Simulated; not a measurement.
From barrier to diffusion: Li in AlGaN$_{2}$

Method: DFT PBE, scalar-relativistic, plane waves, PAW. Run with 420 eV cutoff, 2×2×2 k-mesh, shifted by half a step, Gaussian smearing of 0.02 eV, no spin polarisation.

Host crystal, relaxed:

```cif
data_structure
_symmetry_space_group_name_H-M 'P 1'
_symmetry_Int_Tables_number 1
_cell_length_a 3.1722
_cell_length_b 3.1722
_cell_length_c 5.1428
_cell_angle_alpha 90.000
_cell_angle_beta 90.000
_cell_angle_gamma 120.000
_cell_volume 44.82
loop_
_atom_site_label
_atom_site_type_symbol
_atom_site_fract_x
_atom_site_fract_y
_atom_site_fract_z
_atom_site_occupancy
Al1 Al 0.00000 0.00000 0.99930 1
Ga1 Ga 0.66667 0.33333 0.49727 1
N1 N 0.66667 0.33333 0.11166 1
N2 N 0.00000 0.00000 0.62817 1
```

In a supercell of 16 host sites, interstitial Li hops to an equivalent place, moving 3.16 Å. Climbing-image nudged elastic band at fixed cell; the order of the saddle wasn't checked, and the small cell leaves errors of about a tenth of an eV.

A cell with an odd number of electrons and no spin polarisation is a metal by construction and may be lower with spin.

```csv
image,path (Å),E − E(0) (eV)
0,0.00,0.000
1,0.78,0.524
2,1.57,0.987
3,2.69,0.855
4,3.82,0.000
```

Task: What are the barriers forward and back, and what attempt frequency does the shape suggest?

Result: Forward 0.99 eV, back 0.99 eV, the ends being level. For a sinusoidal profile E_b sin²(πx/l), with the Li atom alone moving, ν = (1/l)√(E_b/2m) = 8.3×10¹² s⁻¹, within an order of magnitude of the customary 10¹³ s⁻¹; a true prefactor needs the vibrations at the minimum and at the saddle.

Task: With ν = 10¹³ s⁻¹, give the forward jump rate along this one path, the wait 1/k for that jump, the diffusivity D ≈ l²k and the distance √(Dt) covered in an hour at 300, 600 and 1000 K, taking the host as solid throughout.

Result: k = ν exp(−E_b/k_BT):
```tsv
T (K)	k (1/s)	wait (s)	D (cm²/s)	√(Dt) in 1 h (nm)
300	2.6×10⁻⁴	3807	2.6×10⁻¹⁹	0.31
600	5.1×10⁴	2.0×10⁻⁵	5.1×10⁻¹¹	4294
1000	1.1×10⁸	9.4×10⁻⁹	1.1×10⁻⁷	2.0×10⁵
```

D = l²k holds for six equivalent jumps in three dimensions (z l²k/6) and is a scale otherwise. Long-range transport needs a connected net of such jumps, and traps slow it. D is that of an interstitial already there. An error of 0.1 eV in the barrier changes k by a factor of 48 at 300 K and 3.2 at 1000 K.

Cost: 1 run of about 4.7 core-minutes, on Intel Xeon Platinum 8259CL (Skylake/Cascade Lake) (shared hosts).